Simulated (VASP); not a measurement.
# HfH2 (I4/mmm) in VASP: further runs

Runs on HfH2. Level: PBEsol. Tasks: single point.

Everything below comes from runs of VASP 6.6.1. Logs are shortened: lines on timing, memory, paths and dates and some standing lists are left out, and cuts for length are marked.

## (1) The structure

The structure is tetragonal, space group I4/mmm (No. 139). The conventional cell has a = 3.478 Å, b = 3.478 Å, c = 4.361 Å, α = 90.00°, β = 90.00°, γ = 90.00°. Hf (site symmetry 4/mmm) is surrounded by 8 H at 2.05 Å. Around H (site symmetry -4m2) lie 4 Hf at 2.05 Å and 2 H at 2.18 Å.

## (2) Single point, PBEsol

File INCAR:

```
PREC = Accurate
ENCUT = 460
EDIFF = 1E-6
ISMEAR = 1
SIGMA = 0.02
LREAL = False
LASPH = True
NELM = 100
ALGO = Normal
ISIF = 2
LWAVE = False
LCHARG = False
GGA = PS
NBANDS = 13
ADDGRID = False
```

File KPOINTS:

```
Automatic mesh
0
Gamma
  14 14 14
```

File POSCAR:

```
HfH2
1.0
   -1.7390000000      1.7390000000      2.1805000000
    1.7390000000     -1.7390000000      2.1805000000
    1.7390000000      1.7390000000     -2.1805000000
Hf H
1 2
Direct
    0.0000000000      0.0000000000      0.0000000000
    0.2500000000      0.7500000000      0.5000000000
    0.7500000000      0.2500000000      0.5000000000
```

Potentials or basis: VASP PAW PBE potentials, release 64 (Hf_pv, H_s).

Run with:

```
cat potpaw_PBE.64/Hf_pv/POTCAR potpaw_PBE.64/H_s/POTCAR > POTCAR
mpirun -np 1 vasp_std > vasp.out
```

OUTCAR:

```text
PREC = Accurate
   ENCUT = 460
   EDIFF = 1E-6
   ISMEAR = 1
   LREAL = False
   LASPH = True
   NELM = 100
   ISIF = 2
   GGA = PS

 Found    244 irreducible k-points:

 Following reciprocal coordinates:
            Coordinates               Weight
  0.000000  0.000000  0.000000      1.000000
  0.071429  0.000000 -0.000000      8.000000
  0.142857  0.000000 -0.000000      8.000000
  0.214286  0.000000 -0.000000      8.000000
  0.285714  0.000000  0.000000      8.000000
  0.357143  0.000000 -0.000000      8.000000
   k-points           NKPTS =    244   k-points in BZ     NKDIM =    244   number of bands    NBANDS=     13
   number of dos      NEDOS =    301   number of ions     NIONS =      3
   total plane-waves  NPLWV =  13824
   dimension x,y,z NGX =    24 NGY =   24 NGZ =   24
   dimension x,y,z NGXF=    48 NGYF=   48 NGZF=   48
   ions per type =               1   2
   NGX,Y,Z   is equivalent  to a cutoff of  12.14, 12.14, 12.14 a.u.
   NGXF,Y,Z  is equivalent  to a cutoff of  24.28, 24.28, 24.28 a.u.
 SYSTEM =  unknown system
   PREC   = accura    normal or accurate (medium, high low for compatibility)
   ISTART =      0    job   : 0-new  1-cont  2-samecut
   ICHARG =      2    charge: 1-file 2-atom 10-const
   ISPIN  =      1    spin polarized calculation?
   LNONCOLLINEAR =      F non collinear calculations
   LSORBIT =      F    spin-orbit coupling
   LASPH  =      T    aspherical Exc in radial PAW
   ENCUT  =  460.0 eV  33.81 Ry    5.81 a.u.   5.75  5.75  5.75*2*pi/ulx,y,z
   NELM   =    100;   NELMIN=  2; NELMDL= -5     # of ELM steps
   EDIFF  = 0.1E-05   stopping-criterion for ELM
   LREAL  =      F    real-space projection
   EDIFFG = 0.1E-04   stopping-criterion for IOM
   NSW    =      0    number of steps for IOM
   IBRION =     -1    ionic relax: 0-MD 1-quasi-New 2-CG
   NFREE  =      0    steps in history (QN), initial steepest desc. (CG)
   ISIF   =      2    stress and relaxation
   ISYM   =      2    0-nonsym 1-usesym 2-fastsym
   POTIM  = 0.5000    time-step for ionic-motion
   TEBEG  =    0.0;   TEEND  =   0.0 temperature during run
   PSTRESS=    0.0 pullay stress
   NELECT =      12.0000    total number of electrons
   NUPDOWN=      -1.0000    fix difference up-down
   EMIN   =  10.00;   EMAX   =-10.00  energy-range for DOS
   EFERMI =   0.00;   METHOD = LEGACY
   ISMEAR =     1;   SIGMA  =   0.02  broadening in eV -4-tet -1-fermi 0-gaus
   EFERMI_NEDOS =   21; number of points for ismear=-14 and -15
   IALGO  =     38    algorithm
   IMIX   =      4    mixing-type and parameters
     AMIX     =   0.40;   BMIX     =  1.00
     AMIX_MAG =   1.60;   BMIX_MAG =  1.00
  volume/ion in A,a.u.               =       8.79        59.33
  Fermi-wavevector in a.u.,A,eV,Ry     =   1.259109  2.379372 21.570088  1.585357
  Thomas-Fermi vector in A             =   2.392686
   LORBIT       =      0    0 simple, 1 ext, 2 COOP (PROOUT), +10 PAW based schemes
   GGA     = PS    functional components
   LHFCALC =     F    Hartree Fock is set to
   AEXX    =    0.0000 exact exchange contribution
   IVDW    =     0    specifies the selected vdW correction
   LEPSILON=     F    determine dielectric tensor
   LRPA    =     F    only Hartree local field effects (RPA)
 non-spin polarized calculation
 Methfessel and Paxton  Order N= 1 SIGMA  =   0.02
  energy-cutoff  :      460.00
  volume of cell :       26.38
 maximum number of plane-waves:       603
   NGX = 11   NGY = 11   NGZ = 11

 number of electron      11.9999999 magnetization

 Free energy of the ion-electron system (eV)
  ---------------------------------------------------
  ext. energy  EPLUGINS =         0.00000000
  ---------------------------------------------------
  free energy    TOTEN  =       -18.83969828 eV

  energy without entropy =      -18.83970212  energy(sigma->0) =      -18.83969956

 E-fermi :   5.2779     XC(G=0): -11.5316

 val. band max:        5.2261560856   @ k =   0.0714   0.0714  -0.0000
 cond. band min:       5.2797804231   @ k =  -0.0714   0.4286   0.0714
 fundamental gap:      0.0536243375
 Fermi energy:         5.2779213903

 k-point     1 :       0.0000    0.0000    0.0000
  band No.  band energies     occupation
      1     -25.7031      2.00000
      2     -25.7031      2.00000
      3     -25.6476      2.00000
      4      -6.0354      2.00000
      5       3.9806      2.00000
      6       4.7463      2.00000
      7       4.7463      2.00000
      8       5.5319     -0.00000
      9       7.0751      0.00000
     10       8.4112      0.00000
     11      16.6097      0.00000
     12      17.0544      0.00000
     13      17.0544      0.00000

 k-point     2 :       0.0714    0.0000   -0.0000
  band No.  band energies     occupation
      1     -25.7245      2.00000
      2     -25.7089      2.00000
      3     -25.6576      2.00000
      4      -5.8942      2.00000
      5       3.0070      2.00000
      6       4.8106      2.00000
      7       5.2004      2.00000
      8       6.2883      0.00000
      9       7.0318      0.00000
     10       8.3100      0.00000
     11      15.6519      0.00000
     12      17.3561      0.00000
     13      17.6612      0.00000

 k-point     3 :       0.1429    0.0000   -0.0000
  band No.  band energies     occupation
      1     -25.7993      2.00000
      2     -25.7250      2.00000
      3     -25.6701      2.00000
      4      -5.4903      2.00000
      5       1.8625      2.00000
      6       4.9381      2.00000
      7       5.4817     -0.00000
      8       7.0080      0.00000
      9       7.6932      0.00000
     10       8.1986      0.00000
     11      14.5137      0.00000
     12      17.6578      0.00000
     13      18.2083      0.00000

 k-point     4 :       0.2143    0.0000   -0.0000
  band No.  band energies     occupation
      1     -25.9136      2.00000
      2     -25.7481      2.00000
      3     -25.6793      2.00000
      4      -4.8856      2.00000
      5       0.9322      2.00000
      6       4.9603      2.00000
      7       5.7639      0.00000
      8       7.2529      0.00000
      9       7.8153      0.00000
     10       9.3897      0.00000
     11      13.7052      0.00000
     12      17.2936      0.00000
     13      17.7539      0.00000

 k-point     5 :       0.2857    0.0000    0.0000
  band No.  band energies     occupation
      1     -26.0392      2.00000
      2     -25.7737      2.00000
      3     -25.6875      2.00000
      4      -4.1958      2.00000
      5       0.2877      2.00000
      6       4.8143      2.00000
      7       5.9182      0.00000
      8       7.8835      0.00000
      9       7.9360      0.00000
     10      10.2261      0.00000
     11      13.6724      0.00000
     12      15.3452      0.00000
     13      17.6891      0.00000

 k-point     6 :       0.3571    0.0000   -0.0000
  band No.  band energies     occupation
      1     -26.1501      2.00000
      2     -25.7965      2.00000
      3     -25.6943      2.00000
      4      -3.5955      2.00000
      5      -0.0143      2.00000
      6       4.6142      2.00000
      7       5.8929      0.00000
      8       8.3591      0.00000
      9       8.7653      0.00000
     10      10.1841      0.00000
     11      13.0556      0.00000
     12      15.2709      0.00000
     13      17.6853      0.00000

 [... further k-points ...]

------------------------ aborting loop because EDIFF is reached ----------------------------------------

  FORCE on cell =-STRESS in cart. coord.  units (eV):
  Direction    XX          YY          ZZ          XY          YZ          ZX
  --------------------------------------------------------------------------------------
  -------------------------------------------------------------------------------------
  Total       -0.8544531     -0.8544531     -1.0645685      0.0000000     -0.0000000     -0.0000000
  in kB      -51.9019346    -51.9019346    -64.6649507      0.0000000     -0.0000000     -0.0000000
  external PRESSURE =     -56.1562733 kB  Pullay stress =       0.0000000 kB

 VOLUME and BASIS-vectors are now :
 -----------------------------------------------------------------------------
  energy-cutoff  :      460.00
  volume of cell :       26.38
      direct lattice vectors                 reciprocal lattice vectors
    -1.739000000  1.739000000  2.180500000     0.000000000  0.287521564  0.229305205
     1.739000000 -1.739000000  2.180500000     0.287521564  0.000000000  0.229305205
     1.739000000  1.739000000 -2.180500000     0.287521564  0.287521564  0.000000000

 POSITION                                       TOTAL-FORCE (eV/Angst)
 -----------------------------------------------------------------------------------
      0.00000      0.00000      0.00000        -0.000000      0.000000      0.000000
      1.73900     -0.00000      1.09025        -0.000000      0.000000     -0.000000
     -0.00000      1.73900      1.09025         0.000000     -0.000000     -0.000000
 -----------------------------------------------------------------------------------
    total drift:                                0.000000      0.000000      0.000000

  FREE ENERGIE OF THE ION-ELECTRON SYSTEM (eV)
  ---------------------------------------------------
  free  energy   TOTEN  =       -18.8396982767 eV

  energy  without entropy=      -18.8397021244  energy(sigma->0) =      -18.83969956
```

It took 18 s on 1 thread of Intel Xeon 6975P-C (Granite Rapids), shared host; peak memory 0.19 GiB.

The run converged, but some of its settings lie outside the range that counts as converged, so its numbers aren't taken as properties of the crystal.

What came out:

| Item | Value |
| --- | --- |
| Free energy | -18.8397 eV |
| Pressure | -5.6 GPa |
| Band gap on the k mesh | none (metal or under the smearing width) |

Caveat: the PAW data sets were made with another functional, which shifts forces and pressure a little.

## (3) Single point, PBEsol

INCAR, as its differences from that of step 2:

```diff
@@ -3,4 +3,4 @@
 EDIFF = 1E-6
-ISMEAR = 1
-SIGMA = 0.02
+ISMEAR = -5
+SIGMA = 0.15
 LREAL = False
```

KPOINTS is that of step 2.

POSCAR is that of step 2.

Potentials or basis: VASP PAW PBE potentials, release 64 (Hf_pv, H_s).

Run with:

```
cat potpaw_PBE.64/Hf_pv/POTCAR potpaw_PBE.64/H_s/POTCAR > POTCAR
mpirun -np 1 vasp_std > vasp.out
```

Wall time 19 s (1 thread of Intel Xeon 6975P-C (Granite Rapids), shared host); peak memory 0.2 GiB.

The run converged, but some of its settings lie outside the range that counts as converged, so its numbers aren't taken as properties of the crystal.

Results:

```
Free energy            : -18.8382 eV
Pressure               : -5.6 GPa
Band gap on the k mesh : none (metal or under the smearing width)
```

Caveat: the PAW data sets were made with another functional, which shifts forces and pressure a little; tetrahedron occupations give inexact forces and stress in metals.

## (4) The reference run

An earlier run on the cell as given: functional PBE; potentials or basis VASP PAW PBE potentials, release 64 (Hf_pv, H); cutoff 520 eV; k mesh 11 × 11 × 11; occupations fermi-dirac, width 0.05 eV; no spin polarisation.

* Pressure: -1.3 GPa
* Band gap on the k mesh: none (metal or under the smearing width)
